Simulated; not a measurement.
## TlI under changes of volume

One of the cells (36.991 Å³/atom); the others are scaled copies at fixed shape and fractional positions:

```
CELL_PARAMETERS angstrom
4.19800 0.00000 0.00000
0.00000 4.19800 0.00000
0.00000 0.00000 4.19800
ATOMIC_POSITIONS crystal
Tl 0.00000 0.00000 0.00000
I 0.50000 0.50000 0.50000
```

- Program: an electronic-structure code
- Functional: PBE0
- Potentials or basis: built-in PAW
- Cutoff: 420 eV (not typed: the program's choice for these potentials)
- k mesh: 4 × 4 × 4
- Occupations: fermi-dirac, width 0.05 eV
- Spin: no spin polarisation

| volume (Å³/atom) | energy over the lowest point (meV/atom) | pressure (GPa) | gap on the mesh (eV) |
| --- | --- | --- | --- |
| 34.772 | 31.14 | 2.7 | 2.54 |
| 35.511 | 20.18 | 2.1 | 2.66 |
| 36.251 | 11.91 | 1.5 | 2.78 |
| 36.991 | ? | ? | ? |
| 37.731 | 2.20 | 0.6 | 2.99 |
| 38.471 | 0.27 | 0.2 | 3.08 |
| 39.211 | 0.00 | -0.1 | 3.17 |

Problem. What does the run at 36.991 Å³/atom give?

Solution. Energy over the lowest point 6.00 meV/atom; pressure 1.0 GPa; gap on the mesh 2.88 eV.

Worked out: A Birch-Murnaghan fit of order 3 (a polynomial in V^(-2/3)) to the other rows has its minimum at 38.97 Å³/atom with B0 = V·E''(V) = 17.4 GPa and B' = 5.4. It gives 6.00 meV/atom at 36.991 Å³/atom, against the run's 6.00, and -dE/dV = 1.0 GPa, against 1.0. A straight line through the other rows of the gap, of slope 5.25 eV per unit of ln V, gives 2.87 eV, against the run's 2.88.

Energies are extrapolated to zero smearing.

Caveats: spin-orbit coupling is left out, which as a rule narrows the gap of such compounds by several tenths of an eV; the PAW data sets come from PBE, with cores solved anew for the run's functional, which leaves a small shift of forces and pressure; the thresholds are loose for stress.

A mesh can miss the band edges.

Cost: 7 timed runs behind this (PBE0 single point; inputs of 2 atoms) took 14 to 22 s of wall time each (median 16 s), on one NVIDIA H100 GPU, with 2 threads of AMD EPYC 7R13 (Zen 3). The hosts were shared, so the times are rough. The program was a development build.
